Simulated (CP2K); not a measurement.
Write the native input for CP2K 2026.2 that does the following.

```yaml
Task: relaxation of cell and atoms
Functional: LDA
Potentials_or_basis: GTH_POTENTIALS Sr GTH-PADE-q10, C GTH-PADE-q4; DZVP-MOLOPT-PBE-GTH basis
Density_cutoff: 8163 eV
k_mesh: 7 × 7 × 7
Occupations: fermi-dirac, width 0.05 eV
Spin: no spin polarisation
SCF_solver: diagonalisation with k points
Quickstep_method: GPW
EPS_DEFAULT: 1.0E-9
EPS_SCF: 1.0E-6
MAX_SCF: 100
SCF_GUESS: ATOMIC
Mesh_centred_on_Gamma: yes
CHOLESKY: OFF
EPS_EIGVAL: 1.0E-7
MIXING_METHOD: BROYDEN_MIXING
MIXING_ALPHA: 0.4
NBUFFER: 8
NGRIDS: 4
EXTRAPOLATION: USE_PREV_P
Basis_sets: Sr DZVP-MOLOPT-PBE-GTH-q10, C DZVP-MOLOPT-PBE-GTH-q4
Potentials: Sr GTH-PADE-q10 of GTH_POTENTIALS, C GTH-PADE-q4 of GTH_POTENTIALS
ADDED_MOS: "[12]"
Optimiser: BFGS
Most_steps: 40
KEEP_SPACE_GROUP: yes
Force_threshold_eV/A: 0.02 eV/Å
PRESSURE_TOLERANCE_bar: 200 bar
Target_pressure_GPa: 0 GPa
REL_CUTOFF_Ry: 60 Ry
MIXING_BETA_1/bohr: 1.5 1/bohr
CUTOFF_of_the_grids: 600 Ry
```

Crystal: SrC2.

```
CELL_PARAMETERS angstrom
4.46189 0.00000 0.00000
0.66809 4.41158 0.00000
-2.56499 -2.20579 2.90925
ATOMIC_POSITIONS crystal
Sr 0.00000 0.00000 0.00000
C 0.58800 0.58800 0.00000
C 0.41200 0.41200 0.00000
```

One way to write it, as run:

src2_vcrelax.inp

```
&GLOBAL
  PROJECT src2_vcrelax
  RUN_TYPE CELL_OPT
  PRINT_LEVEL LOW
&END GLOBAL
&FORCE_EVAL
  METHOD QS
  STRESS_TENSOR ANALYTICAL
  &DFT
    BASIS_SET_FILE_NAME BASIS_MOLOPT_UZH
    POTENTIAL_FILE_NAME GTH_POTENTIALS
    &MGRID
      CUTOFF 600
      REL_CUTOFF 60
      NGRIDS 4
    &END MGRID
    &QS
      METHOD GPW
      EPS_DEFAULT 1.0E-9
      EXTRAPOLATION USE_PREV_P
    &END QS
    &KPOINTS
      SCHEME MONKHORST-PACK 7 7 7
      GAMMA_CENTERED T
    &END KPOINTS
    &SCF
      SCF_GUESS ATOMIC
      EPS_SCF 1.0E-6
      MAX_SCF 100
      ADDED_MOS 12
      CHOLESKY OFF
      EPS_EIGVAL 1.0E-7
      &DIAGONALIZATION ON
        ALGORITHM STANDARD
      &END DIAGONALIZATION
      &MIXING ON
        METHOD BROYDEN_MIXING
        ALPHA 0.4
        BETA 1.5
        NBUFFER 8
      &END MIXING
      &SMEAR ON
        METHOD FERMI_DIRAC
        ELECTRONIC_TEMPERATURE [K] 580.226
      &END SMEAR
    &END SCF
    &XC
      &XC_FUNCTIONAL
        &LDA_X
        &END LDA_X
        &LDA_C_PW
        &END LDA_C_PW
      &END XC_FUNCTIONAL
    &END XC
    &PRINT
      &KPOINTS ON
      &END KPOINTS
      &MULLIKEN ON
        &EACH
          CELL_OPT 0
        &END EACH
        ADD_LAST NUMERIC
      &END MULLIKEN
      &MO ON
        ENERGIES T
        OCCUPATION_NUMBERS T
        &EACH
          QS_SCF 0
          CELL_OPT 0
        &END EACH
        ADD_LAST NUMERIC
      &END MO
    &END PRINT
  &END DFT
  &SUBSYS
    &CELL
      A 4.4618853913 0.0000000000 0.0000000000
      B 0.6680935285 4.4115838745 0.0000000000
      C -2.5649894599 -2.2057919373 2.9092494298
      PERIODIC XYZ
    &END CELL
    &COORD
      SCALED
      Sr  0.0000000000 0.0000000000 0.0000000000
      C   0.5880000000 0.5880000000 0.0000000000
      C   0.4120000000 0.4120000000 0.0000000000
    &END COORD
    &KIND Sr
      BASIS_SET DZVP-MOLOPT-PBE-GTH-q10
      POTENTIAL GTH-PADE-q10
    &END KIND
    &KIND C
      BASIS_SET DZVP-MOLOPT-PBE-GTH-q4
      POTENTIAL GTH-PADE-q4
    &END KIND
    &PRINT
      &ATOMIC_COORDINATES ON
      &END ATOMIC_COORDINATES
      &CELL ON
      &END CELL
      &SYMMETRY ON
      &END SYMMETRY
    &END PRINT
  &END SUBSYS
  &PRINT
    &FORCES ON
    &END FORCES
    &STRESS_TENSOR ON
    &END STRESS_TENSOR
  &END PRINT
&END FORCE_EVAL
&MOTION
  &CELL_OPT
    OPTIMIZER BFGS
    MAX_ITER 40
    MAX_FORCE [eV*angstrom^-1] 0.02
    RMS_FORCE [eV*angstrom^-1] 0.02
    MAX_DR 1.0E-2
    RMS_DR 1.0E-2
    EXTERNAL_PRESSURE [bar] 0.0
    PRESSURE_TOLERANCE [bar] 200
    KEEP_SPACE_GROUP T
  &END CELL_OPT
  &PRINT
    &TRAJECTORY ON
    &END TRAJECTORY
    &CELL ON
    &END CELL
    &FORCES ON
    &END FORCES
    &STRESS ON
    &END STRESS
    &RESTART OFF
    &END RESTART
    &RESTART_HISTORY OFF
    &END RESTART_HISTORY
  &END PRINT
&END MOTION
```

Potentials or basis: GTH_POTENTIALS Sr GTH-PADE-q10, C GTH-PADE-q4; DZVP-MOLOPT-PBE-GTH basis.

Run with:

```sh
$ OMP_NUM_THREADS=2 cp2k.psmp -i src2_vcrelax.inp -o src2_vcrelax.out
```

It gave:

```
Energy gained by relaxing    : 75.3 meV/atom
Ionic steps                  : 9
Pressure after relaxing      : 0.0 GPa
Largest force after relaxing : 0.040 eV/Å
Band gap on the k mesh       : 1.34 eV, indirect (least direct gap 2.28 eV)
Mulliken charges             : Sr +0.66; C -0.33 e
```

Caveat: Mulliken charges move with the basis; more than 0.5 GPa of stress was left at the end, so the final cell isn't listed; an odd mesh through Γ misses points on the zone boundary, where band edges often lie; the basis of atomic orbitals isn't converged, which shifts pressures, moduli and gaps.

Run time: 2.9 min on 2 threads of Arm Neoverse V1 (shared host), peak memory 0.43 GiB.
